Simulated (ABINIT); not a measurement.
Crystal: ZrO2.

```
Zr O
1.0
     3.59610    0.00000    0.00000
     0.00000    3.59610    0.00000
     0.00000    0.00000    5.17700
Zr O
2 4
Direct
  0.50000 0.50000 0.50000
  0.00000 0.00000 0.00000
  0.50000 0.00000 0.79700
  0.50000 0.00000 0.29700
  0.00000 0.50000 0.70300
  0.00000 0.50000 0.20300
```

Base run:

* Program: ABINIT 10.8.3 (patched build)
* Functional: RPBE
* Potentials or basis: JTH PAW PBE v2.0
* Cutoff: 626 eV
* k mesh: 7 × 7 × 5
* Occupations: fermi-dirac, width 0.05 eV
* Spin: no spin polarisation

Its results: band gap on the k mesh 4.05 eV, indirect (least direct gap 4.16 eV); pressure 9.1 GPa; largest force 0.055 eV/Å.

Q: The run is repeated on the same cell with these changes: functional from RPBE to HCTH407. What comes out?

A: Band gap on the k mesh 4.07 eV, indirect (least direct gap 4.16 eV); pressure 3.7 GPa; largest force 0.260 eV/Å.

Caveats: the PAW data sets were made with another functional, which shifts forces and pressure a little.

Wall-clock times with 6 atoms in the input: HCTH407 band structure, 2.8 min; RPBE band structure, 3.1 min. They ran on one thread of Arm Neoverse V2. Launch command: `abinit run.abi > log 2>&1`. This isn't a like-for-like benchmark. The hosts were shared with other jobs, which can slow a run.
